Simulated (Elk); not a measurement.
**Mg$_{2}$Ge: Kohn–Sham core eigenvalues**

```
Mg Ge
1.0
     0.00000    3.18430    3.18430
     3.18430    0.00000    3.18430
     3.18430    3.18430    0.00000
Mg Ge
2 1
Direct
  0.75000 0.75000 0.75000
  0.25000 0.25000 0.25000
  0.00000 0.00000 0.00000
```

Atom numbers follow the list: Mg1, Mg2, Ge3.

Structure from Materials Project entry mp-408 (possibly hypothetical), not relaxed further.

Computed with DFT, PBE, all-electron APW+lo, Dirac cores, scalar-relativistic bands in Elk 11.2.3 with local patches.

Settings: a Γ-centred 9×9×9 k mesh, Fermi–Dirac smearing of 0.0272 eV, R·Kmax = 8 on the mean sphere radius, lmax = 10, no spin polarisation; local orbitals for empty d or f shells were added to the species files; no run of a second program bears this one out, and levels, gaps and moments can depend on Elk's basis and start.

Levels are Kohn–Sham eigenvalues in eV below the valence-band top. Cores are solved by the Dirac equation on point nuclei, without Breit or QED terms; the bands are scalar-relativistic. These are initial-state values: measured binding energies are usually larger (except deep s levels of the heaviest atoms), while splittings and shifts carry over better.

Mg1 (sphere radius 2.20 bohr, 10.48 e inside): 1s 1255.74
Ge3 (sphere radius 2.40 bohr, 30.68 e inside): 1s 10952.2, 2s 1365.57, 2p1/2 1213.98, 2p3/2 1182.11, 3s 162.76, 3p1/2 112.79, 3p3/2 108.51

Shifts from these values (positive: deeper below the valence-band top) under changes of the run:

```json
{"change": "volume scaled by 0.96", "Mg1 1s (eV)": "-0.11", "Ge3 1s (eV)": "-0.04", "Ge3 3p3/2 (eV)": "-0.02"}
{"change": "volume scaled by 0.99", "Mg1 1s (eV)": "-0.03", "Ge3 1s (eV)": "-0.01", "Ge3 3p3/2 (eV)": "-0.01"}
{"change": "volume scaled by 1.02", "Mg1 1s (eV)": "+0.05", "Ge3 1s (eV)": "+0.02", "Ge3 3p3/2 (eV)": "+0.01"}
{"change": "volume scaled by 1.06", "Mg1 1s (eV)": "+0.15", "Ge3 1s (eV)": "+0.06", "Ge3 3p3/2 (eV)": "+0.04"}
{"change": "volume scaled by 0.94", "Mg1 1s (eV)": "-0.16", "Ge3 1s (eV)": "-0.06", "Ge3 3p3/2 (eV)": "-0.03"}
{"change": "volume scaled by 0.98", "Mg1 1s (eV)": "-0.05", "Ge3 1s (eV)": "-0.02", "Ge3 3p3/2 (eV)": "-0.01"}
{"change": "volume scaled by 1.01", "Mg1 1s (eV)": "+0.03", "Ge3 1s (eV)": "+0.01", "Ge3 3p3/2 (eV)": "+0.01"}
{"change": "volume scaled by 1.04", "Mg1 1s (eV)": "+0.10", "Ge3 1s (eV)": "+0.04", "Ge3 3p3/2 (eV)": "+0.02"}
```

Cost: 9 timed runs behind this (inputs of 3 atoms) took 43 s to 2.7 min of wall time each (median 52 s), on one thread of various Arm Neoverse and Intel Xeon processors. Launch command: `OMP_NUM_THREADS=1 elk`. The hosts were shared with other jobs, which can slow a run.
